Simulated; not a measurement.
**MgCl2: ab initio molecular dynamics**

This session takes MgCl2 and sets out to run short molecular dynamics at set temperatures.

The COD entry's cell or inner coordinates are ideal or old and differ from later refinements, so a difference from it is no clean test against experiment.

Method: DFT PBE+D3(BJ), scalar-relativistic, plane waves, PAW.

### Step 1. Starting point

The structure is trigonal, space group R-3m (No. 166). The conventional cell has a = 3.596 Å, b = 3.596 Å, c = 17.589 Å, α = 90.00°, β = 90.00°, γ = 120.00°. Mg (site symmetry -3m) is surrounded by 6 Cl at 2.54 Å. Cl (site symmetry 3m) has 3 Mg at 2.54 Å as nearest neighbours.

As a file:

```
Mg Cl
1.0
     1.79800    1.03808    5.86300
    -1.79800    1.03808    5.86300
     0.00000   -2.07615    5.86300
Mg Cl
1 2
Direct
  0.00000 0.00000 0.00000
  0.25000 0.25000 0.25000
  0.75000 0.75000 0.75000
```

The structure comes from the Crystallography Open Database.

### Step 2. Probe: one point at the start

Input file input.yaml:

```yaml
crystal:
  lattice:
    - [1.7980005733, 1.038076115, 5.863]
    - [-1.7980005733, 1.038076115, 5.863]
    - [0.0, -2.07615223, 5.863]
  atoms:
    - { symbol: Mg, position: [0.0, 0.0, 0.0] }
    - { symbol: Cl, position: [0.25, 0.25, 0.25] }
    - { symbol: Cl, position: [0.75, 0.75, 0.75] }
basis:
  ecutwfc: 420
kpoints:
  mp_grid: { grid: [6, 6, 6] }
hamiltonian:
  xc: pbe
  dispersion: d3bj
scf:
  occupations: { method: gaussian, width: 0.1 }
output:
  forces: true
  stress: true
  eigenvalues: true
```

On the command line:

```
$ dft run input.yaml --threads 4 --pin off --max-ram 5120MiB --backend cpu --events-out ev --progress --plain --runs-dir out
```

The log of the run, shortened:

```text
[...]
SCF converged after 6 iterations
Free energy (F): -4088.997454 eV
[...]
E sigma→0 (E₀):  -4088.997454 eV
Fermi energy:    5.059161 eV
[...]
--- Forces (eV/Å), atoms counted from 1 ---
  atom   1  Mg    -0.00000000     0.00000000     0.00000000
  atom   2  Cl     0.00000000     0.00000000     0.60998350
  atom   3  Cl     0.00000000    -0.00000000    -0.60998350
[...]
--- Stress (GPa, compression-positive) ---
       -0.809318       0.000000      -0.000000
        0.000000      -0.809318       0.000000
       -0.000000       0.000000      -3.250240
  P = ⅓ Tr σ = -1.6230 GPa (-16.230 kbar)
--- Band table (eV; the first three rows and the last of 32) ---
  k-point 0: bands = ["-71.3105", "-38.0650", "-38.0650", "-38.0585", "-11.3834", "-10.6177", "-0.9619", "1.8785", "1.8785", "2.2771", "2.2771", "2.3657", "7.7526", "9.5205", "12.6127", "12.6127"]
[...]
```

Run time: 0.51 s. Hardware: 4 threads of an x86-64 CPU, shared host; peak memory 0.4 GiB.

No relaxation comes first: the listed cell is the starting point.

### Step 3. Reference: the perfect supercell

Input file input.yaml:

```yaml
crystal:
  lattice:
    - [0.0, 4.15230446, 5.863]
    - [7.1920022932, 0.0, 0.0]
    - [-1.7980005733, 5.190380575, -5.863]
  atoms:
    - { symbol: Mg, position: [0.0, 0.0, 0.0] }
    - { symbol: Mg, position: [0.0, 0.5, 0.0] }
    - { symbol: Mg, position: [0.3333333333, 0.3333333333, 0.3333333333] }
    - { symbol: Mg, position: [0.6666666667, 0.1666666667, 0.6666666667] }
    - { symbol: Mg, position: [0.3333333333, 0.8333333333, 0.3333333333] }
    - { symbol: Mg, position: [0.6666666667, 0.6666666667, 0.6666666667] }
    - { symbol: Cl, position: [0.4166666667, 0.9166666667, 0.6666666667] }
    - { symbol: Cl, position: [0.4166666667, 0.4166666667, 0.6666666667] }
    - { symbol: Cl, position: [0.75, 0.25, 0.0] }
    - { symbol: Cl, position: [0.0833333333, 0.0833333333, 0.3333333333] }
    - { symbol: Cl, position: [0.75, 0.75, 1.0] }
    - { symbol: Cl, position: [0.0833333333, 0.5833333333, 0.3333333333] }
    - { symbol: Cl, position: [0.25, 0.75, 0.0] }
    - { symbol: Cl, position: [0.25, 0.25, 0.0] }
    - { symbol: Cl, position: [0.5833333333, 0.0833333333, 0.3333333333] }
    - { symbol: Cl, position: [0.9166666667, 0.9166666667, 0.6666666667] }
    - { symbol: Cl, position: [0.5833333333, 0.5833333333, 0.3333333333] }
    - { symbol: Cl, position: [0.9166666667, 0.4166666667, 0.6666666667] }
  symmetry: { detect: false }
basis:
  ecutwfc: 420
kpoints:
  mp_grid: { grid: [2, 2, 2], shift: [0.5, 0.5, 0.5] }
hamiltonian:
  xc: pbe
  dispersion: d3bj
scf:
  occupations: { method: gaussian, width: 0.1 }
output:
  forces: true
  stress: true
  eigenvalues: true
```

On the command line:

```
$ dft run input.yaml --threads 4 --pin off --max-ram 5120MiB --backend cpu --events-out ev --progress --plain --runs-dir out
```

The log of the run, shortened:

```text
Warning: RAYON_NUM_THREADS=4 ignored (pool sized by the plan → 4); use --threads N
[...]
Pseudopotentials: kind: paw
Pseudopotential: Mg, paw, valence charge 10, recommended cutoff 420 eV (normal), Mg.paw
Pseudopotential: Cl, paw, valence charge 7, recommended cutoff 420 eV (normal), Cl.paw
Functional definition: PBE
[...]
Crystal: 18 atoms, lattice volume = 393.950 Å³
Basis set: ecut = 420 eV, 7675 PW (Γ), exchange–correlation on 100×100×108 points (8 copies of the dense FFT grid, shifted against one another)
Bands: 90, of which v1, the nominal top of the filled ones, is band 72 counted from 1 (71 counted from 0)
Symmetry: 1 space group operations
k-points: 4 of 8 (time reversal used)
[...]
SCF iter   1: F=—  HF=-24534.013494 eV  |F-HF|=—  |Δ(HF+E_count)|=         —  Δρ=5.68e-4  dr2=2.03e-3  ethr=1.77e-3  ⟨swp⟩=11.2  Hψ=1786  notcnv=0
[...]
SCF iter   6: F=-24534.014604 eV  HF=-24534.014604 eV  |F-HF|=5.92e-9  |Δ(HF+E_count)|=   1.66e-8  Δρ=1.62e-6  dr2=1.18e-8  ethr=6.94e-11  ⟨swp⟩=9.5  Hψ=1296  notcnv=0
[...]
SCF converged after 6 iterations
Free energy (F): -24534.014604 eV
[...]
E sigma→0 (E₀):  -24534.014604 eV
Fermi energy:    5.433529 eV
[...]
--- Forces (eV/Å), atoms counted from 1 ---
  atom   1  Mg    -0.00000023    -0.00000023     0.00000038
  atom   2  Mg     0.00000035    -0.00000047     0.00000002
  atom   3  Mg    -0.00000017    -0.00000033    -0.00000041
  atom   4  Mg    -0.00000016     0.00000031    -0.00000050
  atom   5  Mg    -0.00000082     0.00000024     0.00000019
  atom   6  Mg     0.00000004     0.00000015     0.00000078
  atom   7  Cl    -0.00001933    -0.00059937     0.60575958
  atom   8  Cl    -0.00001933    -0.00059954     0.60575958
[...]
--- Stress (GPa, compression-positive) ---
       -0.890328      -0.001010      -0.000725
       -0.001010      -0.818568      -0.044984
       -0.000725      -0.044984      -3.287567
  P = ⅓ Tr σ = -1.6655 GPa (-16.655 kbar)
--- Band table (eV) ---
[...]
```

It took 2.4 s on 4 threads of an x86-64 CPU, shared host; peak memory 0.92 GiB.

### Step 4. A trajectory at 2600 K

45 steps of 1.5 fs with a Langevin thermostat, velocities drawn for 2600 K, at 1.10 times the reference volume.

input.yaml: that of step 3 with these lines changed.

```diff
@@ -2,5 +2,5 @@
   lattice:
-    - [0.0, 4.15230446, 5.863]
-    - [7.1920022932, 0.0, 0.0]
-    - [-1.7980005733, 5.190380575, -5.863]
+    - [0.0, 4.2863413274, 6.0522583169]
+    - [7.4241609576, 0.0, 0.0]
+    - [-1.8560402394, 5.3579266592, -6.0522583169]
   atoms:
@@ -24,3 +24,2 @@
     - { symbol: Cl, position: [0.9166666667, 0.4166666667, 0.6666666667] }
-  symmetry: { detect: false }
 basis:
@@ -33,3 +32,5 @@
 scf:
-  occupations: { method: gaussian, width: 0.1 }
+  occupations: { method: fermi_dirac, width: 0.2241 }
+  lower_state_search: "off"
+  convergence: { dr2_threshold: 1.0e-07 }
 output:
@@ -37,2 +38,9 @@
   stress: true
-  eigenvalues: true
+md:
+  timestep: 1.5
+  n_steps: 45
+  ensemble: nvt_langevin
+  temperature: 2600.0
+  initial_velocities: maxwell_boltzmann
+  seed: 22218
+  friction: 0.05
```

On the command line:

```
$ dft run input.yaml --threads 4 --pin off --max-ram 5120MiB --backend cpu --events-out ev --progress --plain --runs-dir out
```

The log of the run, shortened:

```text
Warning: md: disabling space-group detection — thermal motion breaks the input geometry's symmetry, so no spatial operation reduces the k-mesh or symmetrises the density; time reversal is kept, so that k and −k are solved as one point where they differ and the mesh holds both, and exact [...]
Warning: output.stress: scf.convergence.dr2_threshold = 1e-7 eV (the SCF's general default) is looser than the 1.8e-9 eV advised for a printed stress (1e-10 eV for each atom of the cell: 18). What an SCF threshold leaves in a stress goes as its square root, and in the free energy as the [...]
Warning: RAYON_NUM_THREADS=4 ignored (pool sized by the plan → 4); use --threads N
band count auto-derived: 96 (N_el = 144.0; filled up to band 72; 90 by the electrons, moments and atoms)
[...]
Pseudopotentials: kind: paw
Pseudopotential: Mg, paw, valence charge 10, recommended cutoff 420 eV (normal), Mg.paw
Pseudopotential: Cl, paw, valence charge 7, recommended cutoff 420 eV (normal), Cl.paw
Functional definition: PBE
[...]
Crystal: 18 atoms, lattice volume = 433.345 Å³
Basis set: ecut = 420 eV, 8505 PW (Γ), exchange–correlation on 100×100×120 points (8 copies of the dense FFT grid, shifted against one another)
Bands: 96, of which v1, the nominal top of the filled ones, is band 72 counted from 1 (71 counted from 0)
Symmetry: 1 space group operations
k-points: 4 of 8 (time reversal used)
[...]
SCF iter   1: F=—  HF=-24533.153271 eV  |F-HF|=—  |Δ(HF+E_count)|=         —  Δρ=6.16e-4  dr2=3.93e-3  ethr=1.77e-3  ⟨swp⟩=11.8  Hψ=2008  notcnv=0
[...]
md step     0: t =     0.00 fs  T =  2455.6 K  F+E_penalty+E_count = -24533.15334397 eV  E_kin = 5.713292 eV  P_inst = -3.6250 GPa  (6 SCF iters)
[...]
md step     1: t =     1.50 fs  T =  2544.5 K  F+E_penalty+E_count = -24533.14162310 eV  E_kin = 5.920190 eV  P_inst = -3.5578 GPa  (6 SCF iters)
[...]
SCF iter   4: F=—  HF=-24533.116847 eV  |F-HF|=—  |Δ(HF+E_count)|=   3.02e-4  Δρ=3.93e-5  dr2=6.39e-6  ethr=4.33e-8  ⟨swp⟩=2.0  Hψ=653  notcnv=0
```

### Step 5. More of the same log: dynamics (nvt_langevin) at 2600 K, volume x 1.1

Output, continued, shortened:

```text
SCF iter   5: F=—  HF=-24533.116850 eV  |F-HF|=—  |Δ(HF+E_count)|=   2.40e-6  Δρ=9.02e-6  dr2=5.99e-7  ethr=4.44e-9  ⟨swp⟩=2.0  Hψ=542  notcnv=0
[...]
md step     2: t =     3.00 fs  T =  2183.6 K  F+E_penalty+E_count = -24533.11684999 eV  E_kin = 5.080515 eV  P_inst = -3.6997 GPa  (6 SCF iters)
[...]
md step    13: t =    19.50 fs  T =  2094.8 K  F+E_penalty+E_count = -24532.33302291 eV  E_kin = 4.873862 eV  P_inst = -1.3702 GPa  (5 SCF iters)
[...]
md step    24: t =    36.00 fs  T =  2364.7 K  F+E_penalty+E_count = -24529.96337184 eV  E_kin = 5.501786 eV  P_inst = 1.4750 GPa  (5 SCF iters)
[...]
md step    35: t =    52.50 fs  T =  2692.4 K  F+E_penalty+E_count = -24529.67361007 eV  E_kin = 6.264343 eV  P_inst = 2.0370 GPa  (5 SCF iters)
[...]
SCF converged after 6 iterations
Free energy (F): -24529.118232 eV
[...]
E sigma→0 (E₀):  -24529.118040 eV
Entropy (-TS):   -0.000384 eV (-0.021 meV/atom)
Fermi energy:    4.367957 eV
[...]
--- Forces (eV/Å), atoms counted from 1 ---
  atom   1  Mg    -0.49550220     0.85169662     0.65654250
  atom   2  Mg    -0.48124290     0.88664888     0.07094873
  atom   3  Mg     1.05988992     2.16933959    -2.63685801
  atom   4  Mg    -0.69139870    -3.80631065     1.21014701
  atom   5  Mg    -0.85850723    -0.41629930     0.28789031
  atom   6  Mg    -1.66164958     0.76097107     0.78034239
  atom   7  Cl     0.51458070    -0.47736200     0.68043626
  atom   8  Cl     0.08160586     0.28914065     1.13621138
[...]
--- Stress (GPa, compression-positive) ---
        2.344878      -1.020979      -0.029169
       -1.020978       3.148652      -0.420822
       -0.029169      -0.420822       0.233385
  P = ⅓ Tr σ = 1.9090 GPa (19.090 kbar)
--- MD trajectory: 45 steps, t = 0.0 → 67.5 fs ---
  final state: T = 1951.5 K   F+E_penalty+E_count = -24529.11823214 eV   E_kin = 4.540504 eV
```

Wall time 1.8 min (4 threads of an x86-64 CPU, shared host); peak memory 1.1 GiB.

### Step 6. Traces and frames

Every 2 steps (energy changes from step 0; pressure with its kinetic part):

| time (fs) | T (K) | potential (meV/atom) | pressure (GPa) |
| --- | --- | --- | --- |
| 0.0 | 2456 | 0.0 | -3.6 |
| 3.0 | 2184 | 2.0 | -3.7 |
| 6.0 | 2466 | 5.7 | -3.3 |
| 9.0 | 2248 | 10.9 | -2.9 |
| 12.0 | 2232 | 18.6 | -2.4 |
| 15.0 | 2164 | 28.5 | -2.0 |
| 18.0 | 2267 | 39.8 | -1.5 |
| 21.0 | 1887 | 52.2 | -1.3 |
| 24.0 | 1978 | 73.2 | -0.7 |
| 27.0 | 2047 | 97.5 | -0.1 |
| 30.0 | 2004 | 127.1 | 0.6 |
| 33.0 | 2251 | 154.5 | 1.1 |
| 36.0 | 2365 | 177.2 | 1.5 |
| 39.0 | 1418 | 194.8 | 1.2 |
| 42.0 | 1630 | 196.3 | 1.2 |
| 45.0 | 1788 | 199.8 | 1.3 |
| 48.0 | 2540 | 200.7 | 1.7 |
| 51.0 | 2842 | 195.3 | 2.0 |
| 54.0 | 2439 | 193.4 | 2.0 |
| 57.0 | 2913 | 196.7 | 2.7 |
| 60.0 | 2519 | 201.0 | 2.7 |
| 63.0 | 2347 | 207.8 | 3.0 |
| 66.0 | 2314 | 218.8 | 3.2 |

Positions and forces at chosen times:

```xyz
18
Lattice="0.000 4.286 6.052 7.424 0.000 0.000 -1.856 5.358 -6.052" Properties=species:S:1:pos:R:3:forces:R:3 pbc="T T T" time_fs=45.0 T_K=1788
Mg   -0.336   -0.021    0.080    2.074    0.572    0.389
Mg    3.956   -0.311   -0.198   -1.648    2.173    0.606
Mg    1.889    3.304    0.244    0.080   -1.094   -1.151
Mg    0.194    6.766    0.325   -3.025   -1.163   -1.542
Mg    5.706    3.786   -0.076    0.647   -1.493   -0.655
Mg    3.861    6.088   -0.157    0.249    2.298   -1.165
Cl    5.805    5.519   -1.743   -0.470    0.226    1.545
Cl    2.050    5.188   -1.391   -0.559    0.388    0.247
Cl    1.585    3.268    4.739    0.767    0.094    0.811
Cl   -0.392    2.409   -1.436    0.881   -0.761    0.448
Cl    3.826    8.526   -1.315    0.089   -1.402   -1.514
Cl    3.672    2.031   -1.570   -0.291   -0.221    1.070
Cl    5.570    0.896    1.443   -0.979    0.323    0.191
Cl    1.895    1.490    1.730    0.308   -0.975   -0.756
Cl    0.082    3.948    1.570   -0.860    1.648   -0.096
Cl    5.531    7.540    1.702    0.252   -0.394   -1.417
Cl    3.847    4.388    1.215    0.260   -0.952    1.729
Cl    1.845    7.487    1.384    2.225    0.734    1.263
18
Lattice="0.000 4.286 6.052 7.424 0.000 0.000 -1.856 5.358 -6.052" Properties=species:S:1:pos:R:3:forces:R:3 pbc="T T T" time_fs=67.5 T_K=1952
Mg   -0.201    0.152   -0.071   -0.496    0.852    0.657
Mg    3.886   -0.075   -0.077   -0.481    0.887    0.071
Mg    1.908    3.179    0.502    1.060    2.169   -2.637
Mg    0.261    7.064    0.238   -0.691   -3.806    1.210
Mg    5.811    3.719   -0.172   -0.859   -0.416    0.288
Mg    4.219    6.303   -0.127   -1.662    0.761    0.780
Cl    5.793    5.748   -1.677    0.515   -0.477    0.680
Cl    2.036    5.278   -1.355    0.082    0.289    1.136
Cl    1.697    3.442    5.242    0.173    2.053   -2.795
Cl   -0.342    2.401   -1.450    1.051   -1.139   -0.361
Cl    3.765    8.639   -1.367    0.161   -0.991   -0.760
Cl    3.523    1.930   -1.441   -0.127    0.441    0.547
Cl    5.463    0.857    1.222    0.552    1.059    1.391
Cl    2.067    1.461    1.671    0.250   -2.960    1.230
Cl   -0.011    3.762    1.539   -0.557    1.387    0.633
Cl    5.438    7.604    1.730    0.604   -0.296   -1.328
Cl    4.121    4.390    1.561   -0.202    0.063   -1.136
Cl    2.023    7.536    1.457    0.628    0.125    0.395
```

Pair distribution functions g(r) over the second half, up to half the cell's height:

```
r (Å)  Cl-Mg  Mg-Mg  Cl-Cl
 1.95    0.0    0.0    0.0
 2.05    1.0    0.0    0.0
 2.15    1.9    0.0    0.0
 2.25    3.1    0.0    0.0
 2.35    4.2    0.0    0.0
 2.45    2.9    0.0    0.0
 2.55    2.7    0.0    0.0
 2.65    2.5    0.0    0.0
 2.75    1.9    0.0    0.0
 2.85    1.4    0.0    0.0
 2.95    1.6    1.2    0.0
 3.05    1.1    1.5    0.2
 3.15    0.7    1.3    0.4
 3.25    0.7    1.3    0.5
 3.35    0.2    1.0    1.5
 3.45    0.1    0.3    3.1
 3.55    0.1    1.6    3.9
```

(Continued in part 2 of 2.)
